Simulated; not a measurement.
# Si2NiP3: a stacking-fault curve

Aim: for Si2NiP3, slide the crystal rigidly across a (0 1 0) plane.

Method: DFT PBE, scalar-relativistic, plane waves, PAW.

3 further runs of the same task are left out: 1 that didn't finish, 2 set aside as unsound or not needed.

**1. The system as given**

The structure is orthorhombic, space group Imm2 (No. 44). Conventional cell: a = 3.537 Å, b = 11.155 Å, c = 5.320 Å, α = 90.00°, β = 90.00°, γ = 90.00°. Si (site symmetry m) is surrounded by 4 P at 2.27 to 2.29 Å. Around Ni (site symmetry mm2) lie 4 P at 2.18 to 2.21 Å. P (site symmetry mm2) is surrounded by 2 Ni at 2.18 Å and 2 Si at 2.27 Å. P (site symmetry m) has 1 Ni at 2.21 Å and 3 Si at 2.28 to 2.29 Å as nearest neighbours.

Coordinates:

```cif
data_structure
_symmetry_space_group_name_H-M 'P 1'
_symmetry_Int_Tables_number 1
_cell_length_a 5.3203
_cell_length_b 3.5375
_cell_length_c 11.1550
_cell_angle_alpha 90.000
_cell_angle_beta 90.000
_cell_angle_gamma 90.000
_cell_volume 209.94
loop_
_atom_site_label
_atom_site_type_symbol
_atom_site_fract_x
_atom_site_fract_y
_atom_site_fract_z
_atom_site_occupancy
Si1 Si 0.75716 0.00000 0.83504 1
Si2 Si 0.25716 0.50000 0.33504 1
Si3 Si 0.25716 0.50000 0.66496 1
Si4 Si 0.75716 0.00000 0.16496 1
Ni1 Ni 0.24712 0.50000 0.00000 1
Ni2 Ni 0.74712 0.00000 0.50000 1
P1 P 0.00602 0.00000 0.00000 1
P2 P 0.50602 0.50000 0.50000 1
P3 P 0.48797 0.50000 0.83828 1
P4 P 0.98797 0.00000 0.33828 1
P5 P 0.48797 0.50000 0.16172 1
P6 P 0.98797 0.00000 0.66172 1
```

It goes back to an entry of the Materials Project, which need not be the stable form.

It is built from the cell relaxed beforehand with the same method (17.50 Å³/atom).

**2. Zero of the scan**

input.yaml reads:

```yaml
crystal:
  lattice:
    - [0.0, 0.0, -5.3203085061]
    - [-3.5374791768, 0.0, 0.0]
    - [0.0, 11.1550039728, 0.0]
  atoms:
    - { symbol: Si, position: [0.7571580327, 0.0, 0.8350403608] }
    - { symbol: Si, position: [0.2571580327, 0.5, 0.3350403608] }
    - { symbol: Si, position: [0.2571580327, 0.5, 0.6649596392] }
    - { symbol: Si, position: [0.7571580327, 0.0, 0.1649596392] }
    - { symbol: Ni, position: [0.2471246973, 0.5, 0.0] }
    - { symbol: Ni, position: [0.7471246973, 0.0, 0.5] }
    - { symbol: P, position: [0.0060179826, 0.0, 0.0] }
    - { symbol: P, position: [0.5060179826, 0.5, 0.5] }
    - { symbol: P, position: [0.4879706198, 0.5, 0.8382762499] }
    - { symbol: P, position: [0.9879706198, 0.0, 0.3382762499] }
    - { symbol: P, position: [0.4879706198, 0.5, 0.1617237501] }
    - { symbol: P, position: [0.9879706198, 0.0, 0.6617237501] }
basis:
  ecutwfc: 420
kpoints:
  mp_grid: { grid: [9, 13, 5] }
hamiltonian:
  xc: pbe
scf:
  occupations: { method: gaussian, width: 0.15 }
output:
  forces: true
  stress: true
  eigenvalues: true
```

Command:

```
$ dft run input.yaml --threads 2 --pin off --max-ram 5120MiB --backend cpu --events-out ev --progress --plain --runs-dir out
```

Output, cut to the lines that bear on the results:

```text
Warning: RAYON_NUM_THREADS=2 ignored (pool sized by the plan → 2); use --threads N
[...]
Pseudopotentials: kind: paw
Pseudopotential: Si, paw, valence charge 4, recommended cutoff 420 eV (normal), Si.paw
Pseudopotential: Ni, paw, valence charge 18, recommended cutoff 420 eV (normal), Ni.paw
Pseudopotential: P, paw, valence charge 5, recommended cutoff 420 eV (normal), P.paw
Functional definition: PBE
[...]
Crystal: 12 atoms, lattice volume = 209.943 Å³
Basis set: ecut = 420 eV, 4103 PW (Γ), exchange–correlation on 72×48×150 points (8 copies of the dense FFT grid, shifted against one another)
Bands: 53, of which v1, the nominal top of the filled ones, is band 41 counted from 1 (40 counted from 0)
Symmetry: 8 space group operations
Space group: Imm2 (ITA 44), of the structure as read, at distance tolerance 5.9e-5 Å
k-points: 105 of 585 (time reversal used)
[...]
SCF iter   1: F=—  HF=-18760.237617 eV  |F-HF|=—  |Δ(HF+E_count)|=         —  Δρ=5.75e-3  dr2=5.81e-2  ethr=1.77e-3  ⟨swp⟩=9.6  Hψ=29602  notcnv=0
[...]
SCF iter   8: F=-18760.225672 eV  HF=-18760.225672 eV  |F-HF|=8.56e-9  |Δ(HF+E_count)|=   9.30e-8  Δρ=3.75e-6  dr2=4.93e-8  ethr=1.22e-10  ⟨swp⟩=13.3  Hψ=30302  notcnv=0
[...]
SCF converged after 8 iterations
Free energy (F): -18760.225672 eV
[...]
E sigma→0 (E₀):  -18760.208116 eV
Entropy (-TS):   -0.035112 eV (-2.926 meV/atom)
Fermi energy:    8.409952 eV
[...]
--- Forces (eV/Å), atoms counted from 1 ---
  atom   1  Si     0.00000000     0.00078665    -0.00475693
  atom   2  Si     0.00000000     0.00078665    -0.00475693
  atom   3  Si    -0.00000000    -0.00078665    -0.00475693
  atom   4  Si    -0.00000000    -0.00078665    -0.00475693
  atom   5  Ni    -0.00000000     0.00000000    -0.00382804
  atom   6  Ni    -0.00000000     0.00000000    -0.00382804
  atom   7  P     -0.00000000     0.00000000     0.01095615
  atom   8  P     -0.00000000     0.00000000     0.01095615
[...]
--- Stress (GPa, compression-positive) ---
        0.018402       0.000000       0.000000
        0.000000       0.031927       0.000000
        0.000000       0.000000       0.028312
  P = ⅓ Tr σ = 0.0262 GPa (0.262 kbar)
--- Band table (eV; the first three rows and the last of 105) ---
[...]
```

It took 1.8 min on 2 threads of Arm Neoverse N1, shared host; peak memory 0.99 GiB.

The cell is repeated 2 times, 12 atoms in all. The reference gives a free energy of -18760.2257 eV, pressure 0.03 GPa, largest force 0.011 eV/Å and gap on the mesh none (metal).

**3. Changing settings: accuracy high, ecutwfc left out**

input.yaml: that of step 2 with these lines changed.

```diff
@@ -18,4 +18,2 @@
     - { symbol: P, position: [0.9879706198, 0.0, 0.6617237501] }
-basis:
-  ecutwfc: 420
 kpoints:
@@ -28,3 +26,4 @@
   forces: true
+  eigenvalues: true
   stress: true
-  eigenvalues: true
+accuracy: high
```

Command:

```
$ dft run input.yaml --threads 2 --pin off --max-ram 5120MiB --backend cpu --events-out ev --progress --plain --runs-dir out
```

Output, cut to the lines that bear on the results:

```text
Warning: RAYON_NUM_THREADS=2 ignored (pool sized by the plan → 2); use --threads N
[...]
[... 5 set-up lines as earlier in the session ...]
[...]
Crystal: 12 atoms, lattice volume = 209.943 Å³
Basis set: ecut = 420 eV, 4103 PW (Γ), exchange–correlation on 90×54×180 points (8 copies of the dense FFT grid, shifted against one another)
Bands: 53, of which v1, the nominal top of the filled ones, is band 41 counted from 1 (40 counted from 0)
[... 2 set-up lines as earlier in the session ...]
k-points: 105 of 585 (time reversal used)
[...]
SCF converged after 11 iterations
Free energy (F): -18760.225672 eV
[...]
E sigma→0 (E₀):  -18760.208116 eV
Entropy (-TS):   -0.035112 eV (-2.926 meV/atom)
Fermi energy:    8.409937 eV
[...]
--- Forces (eV/Å), atoms counted from 1 ---
  atom   1  Si    -0.00000000     0.00080771    -0.00474539
  atom   2  Si     0.00000000     0.00080771    -0.00474539
  atom   3  Si    -0.00000000    -0.00080771    -0.00474539
  atom   4  Si     0.00000000    -0.00080771    -0.00474539
  atom   5  Ni    -0.00000000     0.00000000    -0.00378964
  atom   6  Ni    -0.00000000     0.00000000    -0.00378964
  atom   7  P      0.00000000     0.00000000     0.01095678
  atom   8  P      0.00000000     0.00000000     0.01095678
[...]
--- Stress (GPa, compression-positive) ---
        0.018407       0.000000       0.000000
        0.000000       0.032039       0.000000
       -0.000000       0.000000       0.028385
  P = ⅓ Tr σ = 0.0263 GPa (0.263 kbar)
--- Band table (eV; the first three rows and the last of 105) ---
[...]
```

Run time: 2.1 min. Hardware: 2 threads of Arm Neoverse N1, shared host; peak memory 1 GiB.

```tsv
run	ending	energy change	pressure (GPa)	gap (eV)	force (eV/Å)	cycles	time
step 2	converged	0	0.0	0.00	0.01	8	1.8 min
variant	converged	0.0 meV/atom	0.0	0.00	0.01	11	2.1 min
```

The changed input (accuracy level) leaves the energy the same to the digits printed.

**4. Next: a stacking-fault curve**

The cut lies on the cell's a–b face, a (0 1 0) plane of area 18.82 Å², between layers 1.90 Å apart (P, Si below, P, Si above); the cell is 11.2 Å thick. Vector c is tilted by f times 1·a + 0·b (length 5.320 Å) with the atoms' Cartesian places fixed: one unrelaxed fault per cell.

**5. Point f = 0.200**

input.yaml reads:

```yaml
crystal:
  lattice:
    - [0.0, 0.0, -5.3203085061]
    - [-3.5374791768, 0.0, 0.0]
    - [0.0, 11.1550039728, -1.0640617012]
  atoms:
    - { symbol: Si, position: [0.6401499605, 0.0, 0.5850403608] }
    - { symbol: Si, position: [0.2401499605, 0.5, 0.0850403608] }
    - { symbol: Si, position: [0.1741661049, 0.5, 0.4149596392] }
    - { symbol: Si, position: [0.5741661049, 0.0, 0.9149596392] }
    - { symbol: Ni, position: [0.0971246973, 0.5, 0.75] }
    - { symbol: Ni, position: [0.6971246973, 0.0, 0.25] }
    - { symbol: P, position: [-0.1439820174, 0.0, 0.75] }
    - { symbol: P, position: [0.4560179826, 0.5, 0.25] }
    - { symbol: P, position: [0.3703153698, 0.5, 0.5882762499] }
    - { symbol: P, position: [0.9703153698, 0.0, 0.0882762499] }
    - { symbol: P, position: [0.3056258698, 0.5, 0.9117237501] }
    - { symbol: P, position: [0.9056258698, 0.0, 0.4117237501] }
basis:
  ecutwfc: 420
kpoints:
  mp_grid: { grid: [9, 13, 5] }
hamiltonian:
  xc: pbe
scf:
  occupations: { method: gaussian, width: 0.15 }
output:
  forces: true
  stress: true
  eigenvalues: true
```

Command:

```
$ dft run input.yaml --threads 2 --pin off --max-ram 5120MiB --backend cpu --events-out ev --progress --plain --runs-dir out
```

Output, cut to the lines that bear on the results:

```text
Warning: RAYON_NUM_THREADS=2 ignored (pool sized by the plan → 2); use --threads N
[...]
[... 5 set-up lines as earlier in the session ...]
[...]
Crystal: 12 atoms, lattice volume = 209.943 Å³
Basis set: ecut = 420 eV, 4095 PW (Γ), exchange–correlation on 72×48×150 points (8 copies of the dense FFT grid, shifted against one another)
Bands: 53, of which v1, the nominal top of the filled ones, is band 41 counted from 1 (40 counted from 0)
Symmetry: 2 space group operations
Space group: Pm (ITA 6), of the structure as read, at distance tolerance 5.9e-5 Å
k-points: 161 of 585 (time reversal used)
[...]
SCF converged after 9 iterations
Free energy (F): -18757.588280 eV
[...]
E sigma→0 (E₀):  -18757.561140 eV
Entropy (-TS):   -0.054280 eV (-4.523 meV/atom)
Fermi energy:    8.370917 eV
[...]
--- Forces (eV/Å), atoms counted from 1 ---
  atom   1  Si     0.00000000    -0.13619836    -0.12665027
  atom   2  Si     0.00000000     6.03175016     2.27999271
  atom   3  Si     0.00000000    -0.08503305     0.15045267
  atom   4  Si     0.00000000    -0.34109188    -1.29644158
  atom   5  Ni     0.00000000    -0.17246926    -0.06993276
  atom   6  Ni     0.00000000     0.29380998     0.11066370
  atom   7  P      0.00000000     0.34006498    -0.10436464
  atom   8  P      0.00000000    -0.12257351    -0.50697994
[...]
--- Stress (GPa, compression-positive) ---
        1.497863       0.000000       0.000000
        0.000000       9.349339       4.558905
        0.000000       4.558905       0.273354
  P = ⅓ Tr σ = 3.7069 GPa (37.069 kbar)
--- Band table (eV; the first three rows and the last of 161) ---
[...]
```

Wall time 3 min (2 threads of Arm Neoverse N1, shared host); peak memory 1.3 GiB.

**6. Point f = 0.400**

input.yaml reads:

```yaml
crystal:
  lattice:
    - [0.0, 0.0, -5.3203085061]
    - [-3.5374791768, 0.0, 0.0]
    - [0.0, 11.1550039728, -2.1281234024]
  atoms:
    - { symbol: Si, position: [0.5231418884, 0.0, 0.5850403608] }
    - { symbol: Si, position: [0.2231418884, 0.5, 0.0850403608] }
    - { symbol: Si, position: [0.091174177, 0.5, 0.4149596392] }
    - { symbol: Si, position: [0.391174177, 0.0, 0.9149596392] }
    - { symbol: Ni, position: [-0.0528753027, 0.5, 0.75] }
    - { symbol: Ni, position: [0.6471246973, 0.0, 0.25] }
    - { symbol: P, position: [-0.2939820174, 0.0, 0.75] }
    - { symbol: P, position: [0.4060179826, 0.5, 0.25] }
    - { symbol: P, position: [0.2526601198, 0.5, 0.5882762499] }
    - { symbol: P, position: [0.9526601198, 0.0, 0.0882762499] }
    - { symbol: P, position: [0.1232811198, 0.5, 0.9117237501] }
    - { symbol: P, position: [0.8232811198, 0.0, 0.4117237501] }
basis:
  ecutwfc: 420
kpoints:
  mp_grid: { grid: [9, 13, 5] }
hamiltonian:
  xc: pbe
scf:
  occupations: { method: gaussian, width: 0.15 }
output:
  forces: true
  stress: true
  eigenvalues: true
```

Command:

```
$ dft run input.yaml --threads 2 --pin off --max-ram 5120MiB --backend cpu --events-out ev --progress --plain --runs-dir out
```

Output, cut to the lines that bear on the results:

```text
Warning: RAYON_NUM_THREADS=2 ignored (pool sized by the plan → 2); use --threads N
[...]
[... 5 set-up lines as earlier in the session ...]
[...]
Crystal: 12 atoms, lattice volume = 209.943 Å³
Basis set: ecut = 420 eV, 4083 PW (Γ), exchange–correlation on 72×48×160 points (8 copies of the dense FFT grid, shifted against one another)
Bands: 53, of which v1, the nominal top of the filled ones, is band 41 counted from 1 (40 counted from 0)
[... 2 set-up lines as earlier in the session ...]
k-points: 161 of 585 (time reversal used)
[...]
SCF converged after 9 iterations
Free energy (F): -18756.670141 eV
[...]
E sigma→0 (E₀):  -18756.636102 eV
Entropy (-TS):   -0.068080 eV (-5.673 meV/atom)
Fermi energy:    8.369315 eV
[...]
--- Forces (eV/Å), atoms counted from 1 ---
  atom   1  Si     0.00000000     0.01365193    -0.09303003
  atom   2  Si     0.00000000     2.16411548    -0.50949695
  atom   3  Si     0.00000000    -0.09326974     0.05395095
  atom   4  Si     0.00000000    -0.33556465    -0.77926281
  atom   5  Ni     0.00000000    -0.08099979    -0.08802222
  atom   6  Ni     0.00000000     0.12774158    -0.05779622
  atom   7  P      0.00000000     0.13310416    -0.23849498
  atom   8  P      0.00000000    -0.10186107    -0.55157544
[...]
--- Stress (GPa, compression-positive) ---
        3.038603       0.000000       0.000000
        0.000000       3.792369      -0.445656
        0.000000      -0.445656       3.273317
  P = ⅓ Tr σ = 3.3681 GPa (33.681 kbar)
--- Band table (eV; the first three rows and the last of 161) ---
[...]
```

Run time: 3 min. Hardware: 2 threads of Arm Neoverse N1, shared host; peak memory 1.3 GiB.

**7. Point f = 0.100**

input.yaml reads:

```yaml
crystal:
  lattice:
    - [0.0, 0.0, -5.3203085061]
    - [-3.5374791768, 0.0, 0.0]
    - [0.0, 11.1550039728, -0.5320308506]
  atoms:
    - { symbol: Si, position: [0.6986539966, 0.0, 0.5850403608] }
    - { symbol: Si, position: [0.2486539966, 0.5, 0.0850403608] }
    - { symbol: Si, position: [0.2156620688, 0.5, 0.4149596392] }
    - { symbol: Si, position: [0.6656620688, 0.0, 0.9149596392] }
    - { symbol: Ni, position: [0.1721246973, 0.5, 0.75] }
    - { symbol: Ni, position: [0.7221246973, 0.0, 0.25] }
    - { symbol: P, position: [-0.0689820174, 0.0, 0.75] }
    - { symbol: P, position: [0.4810179826, 0.5, 0.25] }
    - { symbol: P, position: [0.4291429948, 0.5, 0.5882762499] }
    - { symbol: P, position: [0.9791429948, 0.0, 0.0882762499] }
    - { symbol: P, position: [0.3967982448, 0.5, 0.9117237501] }
    - { symbol: P, position: [0.9467982448, 0.0, 0.4117237501] }
basis:
  ecutwfc: 420
kpoints:
  mp_grid: { grid: [9, 13, 5] }
hamiltonian:
  xc: pbe
scf:
  occupations: { method: gaussian, width: 0.15 }
output:
  forces: true
  stress: true
  eigenvalues: true
```

Command:

```
$ dft run input.yaml --threads 2 --pin off --max-ram 5120MiB --backend cpu --events-out ev --progress --plain --runs-dir out
```

Output, cut to the lines that bear on the results:

```text
[...]
SCF converged after 10 iterations
Free energy (F): -18759.355974 eV
[...]
E sigma→0 (E₀):  -18759.338118 eV
Entropy (-TS):   -0.035712 eV (-2.976 meV/atom)
Fermi energy:    8.410288 eV
[...]
--- Forces (eV/Å), atoms counted from 1 ---
  atom   1  Si     0.00000000    -0.07151111    -0.09984694
  atom   2  Si     0.00000000     2.71113937     2.04775338
  atom   3  Si     0.00000000    -0.04799341     0.11218534
  atom   4  Si     0.00000000     0.28042190    -1.39874052
  atom   5  Ni     0.00000000    -0.01451606    -0.07455333
  atom   6  Ni     0.00000000     0.08729410     0.08268510
  atom   7  P      0.00000000     0.11477939     0.05139463
  atom   8  P      0.00000000    -0.02060801    -0.22210493
[...]
--- Stress (GPa, compression-positive) ---
        0.422124       0.000000       0.000000
        0.000000       3.492937       4.618501
        0.000000       4.618501       0.033878
  P = ⅓ Tr σ = 1.3163 GPa (13.163 kbar)
--- Band table (eV; the first three rows and the last of 161) ---
[...]
```

Run time: 3.1 min. Hardware: 2 threads of Arm Neoverse N1, shared host; peak memory 1.3 GiB.

**8. Point f = 0.300**

input.yaml reads:

```yaml
crystal:
  lattice:
    - [0.0, 0.0, -5.3203085061]
    - [-3.5374791768, 0.0, 0.0]
    - [0.0, 11.1550039728, -1.5960925518]
  atoms:
    - { symbol: Si, position: [0.5816459245, 0.0, 0.5850403608] }
    - { symbol: Si, position: [0.2316459245, 0.5, 0.0850403608] }
    - { symbol: Si, position: [0.1326701409, 0.5, 0.4149596392] }
    - { symbol: Si, position: [0.4826701409, 0.0, 0.9149596392] }
    - { symbol: Ni, position: [0.0221246973, 0.5, 0.75] }
    - { symbol: Ni, position: [0.6721246973, 0.0, 0.25] }
    - { symbol: P, position: [-0.2189820174, 0.0, 0.75] }
    - { symbol: P, position: [0.4310179826, 0.5, 0.25] }
    - { symbol: P, position: [0.3114877448, 0.5, 0.5882762499] }
    - { symbol: P, position: [0.9614877448, 0.0, 0.0882762499] }
    - { symbol: P, position: [0.2144534948, 0.5, 0.9117237501] }
    - { symbol: P, position: [0.8644534948, 0.0, 0.4117237501] }
basis:
  ecutwfc: 420
kpoints:
  mp_grid: { grid: [9, 13, 5] }
hamiltonian:
  xc: pbe
scf:
  occupations: { method: gaussian, width: 0.15 }
output:
  forces: true
  stress: true
  eigenvalues: true
```

Command:

```
$ dft run input.yaml --threads 2 --pin off --max-ram 5120MiB --backend cpu --events-out ev --progress --plain --runs-dir out
```

Output, cut to the lines that bear on the results:

```text
Warning: RAYON_NUM_THREADS=2 ignored (pool sized by the plan → 2); use --threads N
[...]
[... 5 set-up lines as earlier in the session ...]
[...]
Crystal: 12 atoms, lattice volume = 209.943 Å³
Basis set: ecut = 420 eV, 4085 PW (Γ), exchange–correlation on 72×48×160 points (8 copies of the dense FFT grid, shifted against one another)
Bands: 53, of which v1, the nominal top of the filled ones, is band 41 counted from 1 (40 counted from 0)
[... 2 set-up lines as earlier in the session ...]
k-points: 161 of 585 (time reversal used)
[...]
SCF converged after 8 iterations
Free energy (F): -18756.656731 eV
[...]
E sigma→0 (E₀):  -18756.623195 eV
Entropy (-TS):   -0.067072 eV (-5.589 meV/atom)
Fermi energy:    8.357582 eV
[...]
--- Forces (eV/Å), atoms counted from 1 ---
  atom   1  Si     0.00000000    -0.09838940    -0.10024234
  atom   2  Si     0.00000000     5.35555839     0.49080391
  atom   3  Si     0.00000000    -0.09664603     0.09484421
  atom   4  Si     0.00000000    -0.48392657    -0.77008462
  atom   5  Ni     0.00000000    -0.21584727    -0.06724167
  atom   6  Ni     0.00000000     0.38634341     0.02283417
  atom   7  P      0.00000000     0.37499608    -0.24502853
  atom   8  P      0.00000000    -0.22196201    -0.61215833
[...]
--- Stress (GPa, compression-positive) ---
        2.820405       0.000000       0.000000
        0.000000       8.739794       0.885263
        0.000000       0.885263       1.539227
  P = ⅓ Tr σ = 4.3665 GPa (43.665 kbar)
--- Band table (eV; the first three rows and the last of 161) ---
[...]
```

It took 2.9 min on 2 threads of Arm Neoverse N1, shared host; peak memory 1.3 GiB.

**9. Results of the scan**

Collected from the runs (energy zero: the undisturbed cell):

```tsv
f	γ (mJ/m²)	shear traction (GPa)
0.000	0	0.0
0.100	740	25.6
0.200	2245	25.0
0.300	3038	4.9
0.400	3027	-1.9
```

Not run, since symmetry makes them alike: 0.600 repeats 0.400, 0.800 repeats 0.200. Energy, pressure and gap are the same there.

**10. Results**

| quantity | value |
| --- | --- |
| highest fault energy sampled | 3038 mJ/m² at f = 0.300 |
| largest shear traction sampled | 25.6 GPa |
| step 3, run with accuracy high, ecutwfc left out (against step 2) | 0.0 meV/atom |

**Reading.** Of the points run, the one at f = 0.300 is highest, 3038 mJ/m². The values are for rigid blocks: relaxation normal to the plane would bring them down. Spin polarisation is off in the runs that give these values; a magnetic solution could lie lower.
